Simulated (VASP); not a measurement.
The system is GeF4.

```
CELL_PARAMETERS angstrom
-2.65600 2.65600 2.65600
2.65600 -2.65600 2.65600
2.65600 2.65600 -2.65600
ATOMIC_POSITIONS crystal
Ge 0.00000 0.00000 0.00000
F 0.00000 0.63058 0.00000
F 0.36942 0.36942 0.36942
F 0.00000 0.00000 0.63058
F 0.63058 0.00000 0.00000
```

The cell comes from a database or a generator and needn't be the stable form of this composition.

* Program: VASP 6.6.1
* Task: relaxation of cell and atoms
* Functional: PBE
* Dispersion: D3(BJ)
* Potentials or basis: VASP PAW PBE potentials, release 64 (Ge_d, F)
* Cutoff: 600 eV
* k mesh: 6 × 6 × 6
* Occupations: gaussian, width 0.02 eV
* Spin: no spin polarisation

At the start: pressure 3.3 GPa; volume 14.99 Å³/atom.

Problem. How do energy, volume and symmetry change on relaxing?

Solution. Over 13 steps the energy falls by 8.1 meV/atom and the volume is 16.67 Å³/atom (+11.2 %); space group I-43m (No. 217, to 0.05 Å).

Step by step:
```tsv
step	energy change (eV)	largest force (eV/Å)	pressure (GPa)	volume (Å³)
1	0.0000	0.4572	3.31	74.95
2	0.0305	0.9169	-3.64	78.36
3	-0.0204	0.1141	0.41	76.23
4	-0.0204	0.1040	0.48	76.20
5	-0.0234	0.0958	0.42	76.71
6	-0.0308	0.0703	0.31	78.26
7	-0.0391	0.0112	0.17	81.42
8	-0.0345	0.1348	0.21	87.99
9	-0.0403	0.0572	0.14	83.76
10	-0.0403	0.0428	0.24	82.95
11	-0.0403	0.0475	0.23	83.18
12	-0.0330	0.3267	-1.38	84.59
13	-0.0405	0.0004	-0.02	83.35
```

Final structure:
```
CELL_PARAMETERS angstrom
-2.75183 2.75183 2.75183
2.75183 -2.75183 2.75183
2.75183 2.75183 -2.75183
ATOMIC_POSITIONS crystal
Ge 0.00000 0.00000 0.00000
F 0.00000 0.64007 0.00000
F 0.35993 0.35993 0.35993
F 0.00000 0.00000 0.64007
F 0.64007 0.00000 0.00000
```

Cost: the PBE+D3(BJ) cell relaxation behind this (5 atoms in its input) needed 2.8 min on one MPI rank of Intel Xeon 6975P-C (Granite Rapids). Launch command: `mpirun -np 1 vasp_std > vasp.out`. The host was shared with other jobs, which can slow a run.
